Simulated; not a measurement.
# TlIO3 (R3m): notebook

The runs below take TlIO3 through relaxation of cell and atoms, with PBEsol, PBEsol+D3(BJ), PBEsol+D3(BJ)-ATM, PBEsol+D4.

All numbers are computed with an electronic-structure code; they aren't measurements. Logs are shortened: lines on timing, memory, paths and dates and some standing lists are left out, and cuts for length are marked.

### Step 1. Starting point

Symmetry: R3m, No. 160, trigonal system. The conventional cell has a = 6.302 Å, b = 6.302 Å, c = 7.966 Å, α = 90.00°, β = 90.00°, γ = 120.00°. Tl (site symmetry 3m) is surrounded by 9 O at 2.94 to 3.20 Å. I (site symmetry 3m) has 3 O at 1.82 Å as nearest neighbours. O (site symmetry m) is surrounded by 1 I at 1.82 Å.

The cell comes from a database or a generator and needn't be the stable form of this composition.

### Step 2. Relaxation of cell and atoms, PBEsol

Contents of input.yaml:

```yaml
crystal:
  lattice:
    - [3.1507925805, 1.8191109445, 2.6554335853]
    - [-3.1507925805, 1.8191109445, 2.6554335853]
    - [0.0, -3.638221889, 2.6554335853]
  atoms:
    - { symbol: Tl, position: [0.00875085, 0.00875085, 0.00875085] }
    - { symbol: I, position: [0.50186733, 0.50186733, 0.50186733] }
    - { symbol: O, position: [0.46189709, 0.46189709, 0.90328765] }
    - { symbol: O, position: [0.46189709, 0.90328765, 0.46189709] }
    - { symbol: O, position: [0.90328765, 0.46189709, 0.46189709] }
hamiltonian:
  xc: pbesol
  pseudopotentials: { kind: paw }
kpoints:
  mp_grid: { grid: [6, 6, 6] }
scf:
  occupations: { method: fermi_dirac, width: 0.05 }
output:
  forces: true
  stress: true
  eigenvalues: true
relax:
  f_tol: 0.01
  max_steps: 40
  cell: { stress_tol: 0.05 }
```

Potentials or basis: built-in PAW.

On the command line:

```console
$ dft run input.yaml --threads 2 --pin off --max-ram 5632MiB --backend cpu --events-out ev --progress --plain --runs-dir out
```

Log:

```text
Warning: RAYON_NUM_THREADS=2 ignored (pool sized by the plan → 2); use --threads N
Engine: dft, aarch64-unknown-linux-gnu
Pseudopotentials: kind: paw
Pseudopotential: Tl, paw, valence charge 13, recommended cutoff 420 eV (normal), Tl.paw
Pseudopotential: I, paw, valence charge 17, recommended cutoff 420 eV (normal), I.paw
Pseudopotential: O, paw, valence charge 6, recommended cutoff 420 eV (normal), O.paw
Functional definition: PBEsol
  exchange = pbesol_x
  correlation = pbesol_c
Crystal: 5 atoms, lattice volume = 91.320 Å³
Basis set: ecut = 420 eV, 1779 PW (Γ), exchange–correlation on 64×64×64 points (8 copies of the dense FFT grid, shifted against one another)
Bands: 29, of which v1, the nominal top of the filled ones, is band 24 counted from 1 (23 counted from 0)
Symmetry: 6 space group operations
Space group: R3m (ITA 160), of the structure as read, at distance tolerance 4.5e-5 Å
k-points: 32 of 216 (time reversal used)
Non-local potential: Tl, projectors of the file, l = 0: 2, l = 1: 2, l = 2: 2, l = 3: 1
Non-local potential: I, projectors of the file, l = 0: 2, l = 1: 2, l = 2: 2, l = 3: 2
Non-local potential: O, projectors of the file, l = 0: 2, l = 1: 2, l = 2: 1
PAW form: soft (Blöchl's): semilocal exchange-correlation on the pseudo side does not see the compensation charge
PAW frozen core: Tl, regenerated for the run's functional, and the local potential with it (the file was generated under x = pbe(κ = 0.804, μ = 0.2195149727645171), c = pbe(β = 0.06672455060314922))
PAW frozen core: I, regenerated for the run's functional, and the local potential with it (the file was generated under x = pbe(κ = 0.804, μ = 0.2195149727645171), c = pbe(β = 0.06672455060314922))
PAW frozen core: O, regenerated for the run's functional, and the local potential with it (the file was generated under x = pbe(κ = 0.804, μ = 0.2195149727645171), c = pbe(β = 0.06672455060314922))
PAW one-centre angular grid: Tl, 590 points (default); XC on 64 Gauss nodes
PAW one-centre angular grid: I, 590 points (default); XC on 64 Gauss nodes
PAW one-centre angular grid: O, 110 points (default); XC on 64 Gauss nodes
Initial density: superposition of atomic densities (neutral atoms: chi_scale 0, normalization atom), corrected by the library's trained network
Initial wavefunctions: pseudopotential atomic-orbital guess
Functional: x = pbesol(κ = 0.804, μ = 0.12345679012345678), c = pbesol(β = 0.046)
SCF iter   1: F=—  HF=-20405.640358 eV  |F-HF|=—  |Δ(HF+E_count)|=         —  Δρ=1.48e-2  dr2=1.79e-1  ethr=1.77e-3  ⟨swp⟩=7.4  Hψ=4932  notcnv=0
preconditioner: auto → Resta (q_TF=auto, 2.451 Å⁻¹)  ε∞=4.7  [insulator: Δε(μ)=2.656 eV  Ē_g=12.405 eV  σ=0.050 eV  W_gap=1.00  n_scr=26 (ndim 8)  ℏωp=24.0 eV  f_vac=0.036  D(μ)=0.00/eV (n_scr^D=0)  ε∞_Penn≈4.7]
SCF iter   2: F=—  HF=-20405.596981 eV  |F-HF|=—  |Δ(HF+E_count)|=   4.34e-2  Δρ=3.60e-3  dr2=6.89e-3  ethr=3.72e-4  ⟨swp⟩=3.0  Hψ=1904  notcnv=0  defer=31
SCF iter   3: F=—  HF=-20405.595776 eV  |F-HF|=—  |Δ(HF+E_count)|=   1.21e-3  Δρ=1.28e-3  dr2=1.37e-3  ethr=1.43e-5  ⟨swp⟩=2.1  Hψ=1478  notcnv=0  defer=31
SCF iter   4: F=—  HF=-20405.595768 eV  |F-HF|=—  |Δ(HF+E_count)|=   7.36e-6  Δρ=2.51e-4  dr2=7.47e-5  ethr=2.85e-6  ⟨swp⟩=2.2  Hψ=1475  notcnv=0  defer=31
SCF iter   5: F=—  HF=-20405.595756 eV  |F-HF|=—  |Δ(HF+E_count)|=   1.19e-5  Δρ=5.70e-5  dr2=4.29e-6  ethr=1.56e-7  ⟨swp⟩=2.2  Hψ=1379  notcnv=0  defer=31
SCF iter   6: F=—  HF=-20405.595758 eV  |F-HF|=—  |Δ(HF+E_count)|=   1.39e-6  Δρ=1.73e-5  dr2=2.74e-7  ethr=8.93e-9  ⟨swp⟩=2.0  Hψ=1670  notcnv=0  defer=31
SCF iter   7: F=-20405.595758 eV  HF=-20405.595758 eV  |F-HF|=1.92e-8  |Δ(HF+E_count)|=   2.26e-7  Δρ=4.60e-6  dr2=2.28e-8  ethr=2.08e-10  ⟨swp⟩=11.0  Hψ=4261  notcnv=0
SCF 1 converged in 7 iterations: F = -20405.595758 eV  dr2 = 2.28e-8
relax step   1: F+E_penalty+E_count = -20405.59575809 eV  Δ(F+E_penalty+E_count) = +0.000e0 eV  max|allowed force component| = 6.517e-1 eV/Å  Δτ_max = 0.0000 Å  P = +0.656 GPa  Ω = 91.320 Å³  (7 SCF iters, dr2 threshold 1.00e-7 eV, accepted)
Crystal: 5 atoms, lattice volume = 88.148 Å³
[... 54 lines left out ...]
SCF iter   2: F=—  HF=-20405.621448 eV  |F-HF|=—  |Δ(HF+E_count)|=   4.22e-5  Δρ=2.47e-4  dr2=4.64e-5  ethr=3.52e-7  ⟨swp⟩=2.4  Hψ=1338  notcnv=0
SCF iter   3: F=—  HF=-20405.621385 eV  |F-HF|=—  |Δ(HF+E_count)|=   6.32e-5  Δρ=4.17e-5  dr2=2.61e-6  ethr=9.68e-8  ⟨swp⟩=2.0  Hψ=1406  notcnv=0
SCF iter   4: F=—  HF=-20405.621382 eV  |F-HF|=—  |Δ(HF+E_count)|=   3.37e-6  Δρ=3.99e-5  dr2=1.09e-6  ethr=5.43e-9  ⟨swp⟩=2.0  Hψ=1439  notcnv=0
SCF iter   5: F=—  HF=-20405.621382 eV  |F-HF|=—  |Δ(HF+E_count)|=   2.58e-7  Δρ=8.89e-6  dr2=6.43e-8  ethr=2.28e-9  ⟨swp⟩=2.1  Hψ=1503  notcnv=0
SCF iter   6: F=-20405.621382 eV  HF=-20405.621382 eV  |F-HF|=7.28e-10  |Δ(HF+E_count)|=   3.73e-9  Δρ=1.45e-6  dr2=1.69e-9  ethr=8.06e-11  ⟨swp⟩=5.7  Hψ=3885  notcnv=0
SCF 6 converged in 6 iterations: F = -20405.621382 eV  dr2 = 1.69e-9
relax step   6: F+E_penalty+E_count = -20405.62138161 eV  Δ(F+E_penalty+E_count) = -9.254e-4 eV  max|allowed force component| = 8.683e-3 eV/Å  Δτ_max = 0.0032 Å  P = -0.013 GPa  Ω = 88.536 Å³  energy of the carried Pulay correction = +7.757e-4 eV  (6 SCF iters, dr2 threshold 3.87e-8 eV, accepted)
iter 1 solved again at ethr=3.19e-7 eV; its pass at ethr=3.10e-3 eV (dr2=1.53e-4 eV) is discarded
SCF iter   1: F=—  HF=-20405.620775 eV  |F-HF|=—  |Δ(HF+E_count)|=         —  Δρ=1.96e-5  dr2=5.60e-8  ethr=3.19e-7  ⟨swp⟩=3.0  Hψ=7354  notcnv=0
eigensolver tolerance schedule: the retry pair's looser diagonalisation over-reported the residual by 2732.56 of it (diagonalisation noise at 0.39 of the residual, at the tolerance the schedule requests for it); recorded, not acted on — ethr = c·dr2/N_el stays at c = 1.0e-1
preconditioner: auto → Resta (q_TF=auto, 2.464 Å⁻¹)  ε∞=4.8  [insulator: Δε(μ)=2.336 eV  Ē_g=12.461 eV  σ=0.050 eV  W_gap=1.00  n_scr=20 (ndim 8)  ℏωp=24.3 eV  f_vac=0.025  D(μ)=0.00/eV (n_scr^D=0)  ε∞_Penn≈4.8]
SCF iter   2: F=—  HF=-20405.620722 eV  |F-HF|=—  |Δ(HF+E_count)|=   5.36e-5  Δρ=9.34e-6  dr2=1.71e-8  ethr=1.17e-10  ⟨swp⟩=3.0  Hψ=1842  notcnv=0
SCF iter   3: F=—  HF=-20405.620722 eV  |F-HF|=—  |Δ(HF+E_count)|=   1.47e-8  Δρ=4.31e-6  dr2=2.30e-9  ethr=3.57e-11  ⟨swp⟩=2.3  Hψ=1323  notcnv=0
SCF iter   4: F=-20405.620722 eV  HF=-20405.620722 eV  |F-HF|=1.82e-11  |Δ(HF+E_count)|=   4.55e-9  Δρ=2.64e-7  dr2=4.71e-11  ethr=1.00e-12  ⟨swp⟩=4.5  Hψ=4643  notcnv=0
SCF 7 converged in 4 iterations: F = -20405.620722 eV  dr2 = 4.71e-11
relax step   7: F+E_penalty+E_count = -20405.62072165 eV  Δ(F+E_penalty+E_count) = +6.600e-4 eV  max|allowed force component| = 8.659e-3 eV/Å  Δτ_max = 0.0000 Å  P = -0.021 GPa  Ω = 88.536 Å³  stress off target by 2.53e-2 GPa  SCF on the basis re-selected at this cell (its energy is not comparable with the rows above)  (4 SCF iters)
basis re-selected at this cell: Δ(F+E_penalty+E_count) = +6.600e-4 eV, ΔP = -0.008 GPa vs the last step (what re-selecting the basis moved, of the pressure what is left beyond the Pulay correction that the steps carried, after the strain that the cell walked since its last selection, with what the two solves' SCF thresholds leave and, on support functions, any second-order correction that the steps lacked; it is no measure of the basis error at this ecutwfc). This SCF's stress stands 2.53e-2 GPa from its target on what of the cell is left free (relax.cell.stress_tol is 5.00e-2 GPa) and its largest allowed force component is 8.66e-3 eV/Å (relax.f_tol is 1.00e-2 eV/Å): within both
SCF converged after 4 iterations
Free energy (F): -20405.620722 eV
Harris-Foulkes:  -20405.620722 eV  (|F-HF|=1.82e-11)
Internal energy: -20405.620722 eV  (E = F + TS)
E sigma→0 (E₀):  -20405.620722 eV
Fermi energy:    7.737001 eV
--- Per-component energies (eV) ---
  E_band       = -429.872854
  E_kinetic    = 1044.397009
  E_local      = -4032.769299  (includes V_loc(G=0)·N_el)
  E_nonlocal   = 375.312520
  E_hartree    = 1761.435352
  E_xc         = -574.545150
  E_vxc        = -550.635640  (∫ρ·V_xc dr)
  E_paw        = -15205.860042  (= ΣΔE_a)
  E_vpaw       = -789.055578  (= ΣTr[D̂ρ^β])
  E_aug_tail   = 0.007396  (compensation charges beyond the density's cutoff)
  E_ewald      = -3774.154779
  E_core_change = 0.556271  (= ΣΔE_core)
  E_smearing   = -0.000000  (= −TS)
  E_closure    = 0.000000  (closes the sum)
  Σ components = -20405.620722   (vs F -20405.620722, Δ=0.00e0)
--- Forces (eV/Å), atoms counted from 1 ---
  atom   1  Tl    -0.00000000     0.00000000    -0.00497020
  atom   2  I     -0.00000000    -0.00000000    -0.00865953
  atom   3  O      0.00000000     0.00163543     0.00454272
  atom   4  O      0.00141632    -0.00081772     0.00454272
  atom   5  O     -0.00141632    -0.00081772     0.00454272
  max |Σ_I F_I| component: 1.57e-6 eV/Å
--- Stress (GPa, compression-positive) ---
       -0.025315      -0.000000      -0.000000
        0.000000      -0.025315      -0.000000
       -0.000000       0.000000      -0.012131
  P = ⅓ Tr σ = -0.0209 GPa (-0.209 kbar)
--- Band table (eV; the first three rows and the last of 32) ---
  k-point 0: bands = ["-40.3953", "-40.3953", "-40.2871", "-40.2871", "-40.2388", "-13.6075", "-10.5225", "-10.5225", "-2.9102", "-2.4596", "-2.4596", "-2.4151", "-2.4151", "-2.4058", "0.1582", "0.1854", "0.1854", "3.5809", "4.7598", "4.7598", "4.9566", "4.9757", "4.9757", "5.3091", "12.9901", "13.2151", "13.2151", "13.5107", "13.6358"]
  k-point 1: bands = ["-40.3953", "-40.3952", "-40.2872", "-40.2871", "-40.2388", "-13.5581", "-10.5995", "-10.5207", "-3.2134", "-2.4657", "-2.4389", "-2.4184", "-2.4165", "-2.4086", "0.0074", "0.2206", "0.9460", "3.3393", "4.6292", "4.7744", "4.9840", "5.0258", "5.3156", "5.3282", "12.3440", "12.6776", "13.1052", "13.1203", "13.5437"]
  k-point 2: bands = ["-40.3953", "-40.3950", "-40.2872", "-40.2870", "-40.2388", "-13.4507", "-10.7635", "-10.5170", "-3.6378", "-2.4699", "-2.4567", "-2.4276", "-2.4109", "-2.3902", "0.1104", "0.2947", "1.7349", "3.2781", "4.4137", "4.7201", "5.0954", "5.1004", "5.3106", "6.0267", "11.0521", "11.3804", "12.8890", "13.0097", "13.4066"]
  k-point 31: bands = ["-40.3948", "-40.3948", "-40.2869", "-40.2869", "-40.2389", "-12.9926", "-10.8843", "-10.8843", "-5.6520", "-2.4045", "-2.4045", "-2.3799", "-2.3678", "-2.3678", "2.0382", "2.4162", "2.4162", "3.5437", "3.5437", "4.1432", "5.5375", "5.5375", "5.8439", "6.5703", "8.9068", "8.9068", "9.9077", "12.8023", "12.8023"]
--- Relaxed structure (5 steps of the walk, 5 accepted, 2 SCFs on fresh bases) ---
  F+E_penalty+E_count = -20405.62072165 eV   max|allowed force component| = 8.659e-3 eV/Å   (the final SCF, on the basis selected at the relaxed cell)
  cell:  # Å, volume = 88.5360 Å³
    - [3.109040966233865, 1.7950056387766962, 2.6440918130432687]
    - [-3.109040966233865, 1.7950056387766962, 2.6440918130432687]
    - [-3.443860890423682e-18, -3.5900112775533923, 2.6440918130432687]
  atoms:
    - { symbol: Tl, position: [0.009097624519693915, 0.009097624519693915, 0.009097624519693915] }
    - { symbol: I, position: [0.5004969958982455, 0.5004969958982455, 0.5004969958982455] }
    - { symbol: O, position: [0.45872283508035183, 0.45872283508035183, 0.9106597194213573] }
    - { symbol: O, position: [0.45872283508035183, 0.9106597194213572, 0.45872283508035183] }
    - { symbol: O, position: [0.9106597194213572, 0.45872283508035183, 0.45872283508035183] }
```

It took 27 s on 2 threads of Arm Neoverse V2, shared host; peak memory 0.39 GiB.

Results:

* Free energy: -20405.6207 eV
* Relaxed volume: 17.71 Å³/atom
* Relaxed cell: a = 4.459 Å, b = 4.459 Å, c = 4.459 Å, α = 88.42°, β = 88.42°, γ = 88.42°
* Space group after relaxing (to 0.05 Å): R3m (No. 160)
* Energy gained by relaxing: 5.0 meV/atom
* Ionic steps: 7
* Pressure after relaxing: 0.0 GPa
* Largest force after relaxing: 0.009 eV/Å
* Band gap on the k mesh: 2.34 eV, direct

Forces on the atoms (eV/Å):
```
Tl   0.000  0.000 -0.005
I    0.000  0.000 -0.009
O    0.000  0.002  0.005
O    0.001 -0.001  0.005
O   -0.001 -0.001  0.005
```

The path:
```csv
step,energy change (eV),largest force (eV/Å),volume (Å³)
1,0.0000,0.6517,91.32
2,-0.0278,0.4888,88.15
3,-0.0306,0.0283,88.77
4,-0.0307,0.0073,88.81
5,-0.0247,0.0072,88.81
6,-0.0256,0.0087,88.54
7,-0.0250,0.0087,88.54
```

Final structure:
```
Tl I O
1.0
     3.10904    1.79501    2.64409
    -3.10904    1.79501    2.64409
     0.00000   -3.59001    2.64409
Tl I O
1 1 3
Direct
  0.00910 0.00910 0.00910
  0.50050 0.50050 0.50050
  0.45872 0.45872 0.91066
  0.45872 0.91066 0.45872
  0.91066 0.45872 0.45872
```

Caveat: the plane-wave basis is chosen anew once the cell has moved, so the energies of steps on either side of that aren't comparable; the pressure holds a Pulay correction of +0.5 GPa for the finite cutoff; spin-orbit coupling is left out, which as a rule narrows the gap of such compounds by several tenths of an eV; the PAW data sets come from PBE, with cores solved anew for the run's functional, which leaves a small shift of forces and pressure.

### Step 3. Relaxation of cell and atoms, PBEsol+D3(BJ)

Changes to input.yaml since step 2:

```diff
@@ -14,2 +14,3 @@
   pseudopotentials: { kind: paw }
+  dispersion: d3bj
 kpoints:
```

Potentials or basis: built-in PAW.

On the command line:

```console
$ dft run input.yaml --threads 2 --pin off --max-ram 5632MiB --backend cpu --events-out ev --progress --plain --runs-dir out
```

Log:

```text
Warning: RAYON_NUM_THREADS=2 ignored (pool sized by the plan → 2); use --threads N
Engine: dft, aarch64-unknown-linux-gnu
Pseudopotentials: kind: paw
Pseudopotential: Tl, paw, valence charge 13, recommended cutoff 420 eV (normal), Tl.paw
Pseudopotential: I, paw, valence charge 17, recommended cutoff 420 eV (normal), I.paw
Pseudopotential: O, paw, valence charge 6, recommended cutoff 420 eV (normal), O.paw
Functional definition: PBEsol
  exchange = pbesol_x
  correlation = pbesol_c
Crystal: 5 atoms, lattice volume = 91.320 Å³
Basis set: ecut = 420 eV, 1779 PW (Γ), exchange–correlation on 64×64×64 points (8 copies of the dense FFT grid, shifted against one another)
Bands: 29, of which v1, the nominal top of the filled ones, is band 24 counted from 1 (23 counted from 0)
Symmetry: 6 space group operations
Space group: R3m (ITA 160), of the structure as read, at distance tolerance 4.5e-5 Å
k-points: 32 of 216 (time reversal used)
Non-local potential: Tl, projectors of the file, l = 0: 2, l = 1: 2, l = 2: 2, l = 3: 1
Non-local potential: I, projectors of the file, l = 0: 2, l = 1: 2, l = 2: 2, l = 3: 2
[... 175 lines left out ...]
  atom   5  O      0.00086045     0.00049678     0.00103543
  max |Σ_I F_I| component: 3.86e-7 eV/Å
--- Stress (GPa, compression-positive) ---
        0.006847       0.000000       0.000000
        0.000000       0.006847      -0.000000
        0.000000       0.000000      -0.016144
  P = ⅓ Tr σ = -0.0008 GPa (-0.008 kbar)
--- Band table (eV; the first three rows and the last of 32) ---
  k-point 0: bands = ["-40.4024", "-40.4024", "-40.2934", "-40.2934", "-40.2436", "-13.6313", "-10.5155", "-10.5155", "-2.8767", "-2.5491", "-2.5491", "-2.5054", "-2.5054", "-2.5046", "0.1440", "0.1440", "0.1644", "3.3996", "4.7582", "4.7582", "4.9836", "4.9836", "5.0048", "5.2876", "13.1021", "13.2288", "13.2288", "13.5012", "13.6966"]
  k-point 1: bands = ["-40.4024", "-40.4023", "-40.2934", "-40.2934", "-40.2436", "-13.5824", "-10.5924", "-10.5134", "-3.1942", "-2.5555", "-2.5288", "-2.5126", "-2.5104", "-2.5042", "0.0174", "0.1815", "0.9189", "3.2058", "4.6334", "4.7957", "4.9996", "5.0279", "5.3035", "5.3064", "12.3264", "12.7082", "13.1202", "13.1910", "13.5291"]
  k-point 2: bands = ["-40.4024", "-40.4021", "-40.2935", "-40.2933", "-40.2436", "-13.4762", "-10.7560", "-10.5091", "-3.6304", "-2.5625", "-2.5483", "-2.5263", "-2.5034", "-2.4886", "0.1222", "0.2603", "1.7018", "3.2536", "4.4233", "4.7282", "5.0992", "5.1000", "5.3090", "5.9652", "10.9778", "11.3709", "12.8835", "12.9813", "13.3155"]
  k-point 31: bands = ["-40.4019", "-40.4019", "-40.2932", "-40.2932", "-40.2437", "-13.0143", "-10.8871", "-10.8871", "-5.6313", "-2.5017", "-2.5017", "-2.4828", "-2.4644", "-2.4644", "2.2001", "2.4534", "2.4534", "3.5100", "3.5100", "3.9213", "5.5184", "5.5184", "5.8502", "6.4099", "8.9222", "8.9222", "10.0770", "12.6464", "12.6464"]
--- Relaxed structure (9 steps of the walk, 8 accepted, 2 SCFs on fresh bases) ---
  F+E_penalty+E_count = -20406.53546911 eV   max|allowed force component| = 3.968e-3 eV/Å   (the final SCF, on the basis selected at the relaxed cell)
  cell:  # Å, volume = 88.7577 Å³
    - [3.1313976791069775, 1.8079132929721828, 2.6129981802008353]
    - [-3.1313976791069775, 1.8079132929721828, 2.6129981802008353]
    - [-4.350674865714048e-18, -3.6158265859443657, 2.6129981802008353]
  atoms:
    - { symbol: Tl, position: [-0.002354268479366115, -0.0023542684793661133, -0.002354268479366114] }
    - { symbol: I, position: [0.5016536539285764, 0.5016536539285764, 0.5016536539285764] }
    - { symbol: O, position: [0.4637884924868314, 0.4637884924868314, 0.9108236395771265] }
    - { symbol: O, position: [0.46378849248683135, 0.9108236395771268, 0.4637884924868314] }
    - { symbol: O, position: [0.9108236395771268, 0.46378849248683135, 0.4637884924868314] }
```

Wall time 43 s (2 threads of Arm Neoverse V2, shared host); peak memory 0.39 GiB.

What came out:

```yaml
Free_energy: -20406.5355 eV
Relaxed_volume: 17.75 Å³/atom
Relaxed_cell: a = 4.461 Å, b = 4.461 Å, c = 4.461 Å, α = 89.16°, β = 89.16°, γ = 89.16°
Space_group_after_relaxing_to_0.05_Å: R3m (No. 160)
Energy_gained_by_relaxing: 5.4 meV/atom
Ionic_steps: 10
Pressure_after_relaxing: 0.0 GPa
Largest_force_after_relaxing: 0.004 eV/Å
Band_gap_on_the_k_mesh: 2.51 eV, direct
```

Forces in eV/Å, atoms in the order of the input:
```
Tl   0.000  0.000  0.001
I    0.000  0.000 -0.004
O    0.000 -0.001  0.001
O   -0.001  0.000  0.001
O    0.001  0.000  0.001
```

Step by step:
```
step  energy change (eV)  largest force (eV/Å)  volume (Å³)
   1              0.0000                0.5700        91.32
   2             -0.0271                0.1910        88.66
   3             -0.0297                0.0894        89.31
   4             -0.0308                0.0352        89.23
   5             -0.0321                0.0567        89.00
   6             -0.0327                0.0292        88.88
   7             -0.0327                0.0010        88.88
   8             -0.0269                0.0015        88.88
   9             -0.0273                0.0040        88.76
  10             -0.0269                0.0040        88.76
```

Final structure:
```
Tl I O
1.0
     3.13140    1.80791    2.61300
    -3.13140    1.80791    2.61300
     0.00000   -3.61583    2.61300
Tl I O
1 1 3
Cartesian
  0.0000 0.0000 -0.0185
  0.0000 0.0000 3.9325
  0.0000 -1.6164 4.8037
  -1.3998 0.8082 4.8037
  1.3998 0.8082 4.8037
```

Caveat: the plane-wave basis is chosen anew once the cell has moved, so the energies of steps on either side of that aren't comparable; the pressure holds a Pulay correction of +0.5 GPa for the finite cutoff; spin-orbit coupling is left out, which as a rule narrows the gap of such compounds by several tenths of an eV; the PAW data sets come from PBE, with cores solved anew for the run's functional, which leaves a small shift of forces and pressure.

(Continued in part 2 of 2.)
